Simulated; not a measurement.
The system is KNbO3.

```
CELL_PARAMETERS angstrom
3.99600 0.00000 0.00000
0.00000 3.99600 0.00000
0.00000 0.00000 4.06300
ATOMIC_POSITIONS crystal
Nb 0.50000 0.50000 0.50000
K 0.00000 0.00000 0.01800
O 0.00000 0.50000 0.54000
O 0.50000 0.00000 0.54000
O 0.50000 0.50000 0.04400
```

Measurements of this composition are mostly on another form, of space group No. 38.

- Program: an electronic-structure code
- Task: single point
- Functional: PBE
- Potentials or basis: built-in PAW
- Cutoff: 420 eV (not typed: the program's choice for these potentials)
- k mesh: 7 × 7 × 7
- Occupations: fermi-dirac, width 0.05 eV
- Spin: no spin polarisation

On this cell: pressure 3.3 GPa; largest force 0.166 eV/Å; band gap on the k mesh 1.68 eV, indirect (least direct gap 2.44 eV).

The same run follows on a disturbed copy (atoms moved at random, drawn with an rms of 0.05 Å):

```
CELL_PARAMETERS angstrom
3.99600 0.00000 0.00000
0.00000 3.99600 0.00000
0.00000 0.00000 4.06300
ATOMIC_POSITIONS crystal
Nb 0.50816 0.49081 0.48803
K 0.97962 0.99450 0.01283
O 0.99869 0.49969 0.54087
O 0.49683 0.00634 0.53302
O 0.50103 0.49640 0.04788
```

Problem. What does the disturbed cell give?

Solution. The energy moves by +13.2 meV/atom; pressure 6.2 GPa; largest force 1.433 eV/Å; band gap on the k mesh 1.84 eV, indirect (least direct gap 2.62 eV).

Forces in eV/Å, atoms in the order of the input:
```
Nb  -0.157 -0.052  1.423
K    0.370  0.015 -0.072
O   -0.102  0.151 -0.053
O   -0.030 -0.279  0.093
O   -0.081  0.166 -1.392
```

Stress tensor (GPa, compression positive):
```
 2.63  0.01 -0.11
 0.01  3.93 -0.10
-0.11 -0.10 12.11
```

Caveats: odd divisions of the mesh miss points on the zone boundary, where band edges often lie, so the gap on the mesh can be too wide.

A k mesh can miss the band edges.

Of two timed runs behind this (PBE single point; inputs of 5 atoms), the shorter took 3.3 s of wall time and the longer 19 s, on 2 threads of Arm Neoverse V1. Launch command: `dft run input.yaml --threads 2 --pin off --max-ram 5120MiB --backend cpu --events-out ev --progress --plain --runs-dir out`. The hosts were shared, and the program was a development build.
